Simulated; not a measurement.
**AgBr: what symmetry allows forces and stress to be**

```yaml
crystal:
  lattice:
    - [4.02330, 0.00000, -0.02582]
    - [0.00000, 4.04012, 0.00000]
    - [-0.15134, 0.00000, 5.78930]
  atoms:
    - { symbol: Ag, position: [0.80477, 0.75000, 0.77311] }
    - { symbol: Ag, position: [0.20649, 0.25000, 0.24833] }
    - { symbol: Br, position: [0.24968, 0.25000, 0.74155] }
    - { symbol: Br, position: [0.73905, 0.75000, 0.23700] }
```

All numbers below come from an electronic-structure code, DFT PBE, scalar-relativistic, plane waves, PAW.

Plane waves to 420 eV, a k mesh through Γ of 10×10×6 on the computed 4-atom cell and Gaussian smearing (0.05 eV); no spin polarisation.

This distorted cell has space group Pm, with 2 operations.

**Question.** Without a calculation: in which directions can each atom feel a force?

**Answer.** A force must be left unchanged by every operation that keeps its atom in place, so it lies in the space that those operations leave fixed. Atoms that the group maps onto each other feel forces of one size.
```tsv
atom	site symmetry	operations at the site	equivalent to atom	allowed force (Cartesian)
Ag1	m	2	1	in the plane normal to (0.00, 1.00, 0.00)
Ag2	m	2	2	in the plane normal to (0.00, 1.00, 0.00)
Br3	m	2	3	in the plane normal to (0.00, 1.00, 0.00)
Br4	m	2	4	in the plane normal to (0.00, 1.00, 0.00)
```

That leaves 8 independent force components of 12, tied by 2 conditions that the forces sum to zero, so 6 remain. A relaxation in this cell that keeps the symmetry moves the atoms in these directions alone.

**Question.** And the stress tensor?

**Answer.** It must be invariant under the point group, which leaves 4 independent components: yz, xy vanish.

**Question.** Do the computed values obey this?

**Answer.** Yes. Forces (eV/Å):
```
Ag1 -0.325  0.000 -0.263
Ag2  0.248  0.000  0.015
Br3  0.368  0.000 -0.087
Br4 -0.291  0.000  0.335
```

Stress (GPa, compression positive, xx yy zz yz xz xy): 3.34 3.90 3.18 0.00 -0.12 0.00. The program imposes the same operations on density, forces and stress, so this confirms the analysis and is no independent test of the calculation.

This form isn't the usual stable structure of the compound.

The PBE single point behind this (4 atoms in its input) took 51 s of wall time on one thread (processor not recorded). The program was a development build.
